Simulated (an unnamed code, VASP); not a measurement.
**Two plane-wave programs on Sr3SnO**

```
Sn Sr O
1.0
     5.12000    0.00000    0.00000
     0.00000    5.12000    0.00000
     0.00000    0.00000    5.12000
Sn Sr O
1 3 1
Cartesian
  0.0000 0.0000 0.0000
  2.5600 2.5600 0.0000
  2.5600 0.0000 2.5600
  0.0000 2.5600 2.5600
  2.5600 2.5600 2.5600
```

Alike in both runs: task relaxation of cell and atoms; functional BLYP; dispersion D4; k mesh 5 × 5 × 5; occupations fermi-dirac, width 0.05 eV; no spin polarisation.

|  | VASP | unnamed code |
| --- | --- | --- |
| version | VASP 6.6.1 | unnamed code |
| potentials or method | VASP PAW PBE potentials, release 64 (Sn_d, Sr_sv, O) | unnamed-code PAW |
| plane-wave cutoff (eV) | 600 | 420 |
| valence electrons in the cell | 50 | 50 |

|  | VASP | unnamed code | unnamed code less VASP |
| --- | --- | --- | --- |
| gap on the k mesh at the Fermi level, each at its own relaxed structure (eV) | none | none | - |
| relaxed volume (Å³/atom) | 27.55 | 27.43 | -0.126 |
| relaxed cell length with the largest relative difference (Å) | 5.165 | 5.157 | -0.0079 |
| energy change over the relaxation (meV/atom) | -3 | -2 | +0.9 |

A gap of «none» marks a metal or a gap that the smearing closes.

Caveats: pairwise dispersion overbinds metals, which lowers pressure and volume; the PAW data sets were made with another functional, which shifts forces and pressure a little (VASP); the plane-wave basis is chosen anew once the cell has moved, so the energies of steps on either side of that aren't comparable (unnamed code); the PAW data sets come from PBE, with cores solved anew for the run's functional, which leaves a small shift of forces and pressure (unnamed code). Zero-point motion and thermal expansion aren't in these numbers.

Run times:

|  | VASP | unnamed code |
| --- | --- | --- |
| wall time | not given | 16 s |
| run on | 1 core | 2 threads |
| processor | Intel Xeon Platinum 8375C (Ice Lake) | Intel Xeon at 2.5 GHz (Skylake/Cascade Lake) |
| launch command | `mpirun -np 1 vasp_std > vasp.out` | `dft run input.yaml --threads 2 --pin off --max-ram 5632MiB --backend cpu --events-out ev --progress --plain --runs-dir out` |

Each time is that of a single run on a host shared with other jobs, which can slow it. The unnamed code's time covers its whole relaxation, of 4 steps. The unnamed code was a development build. These times show the scale of the cost.
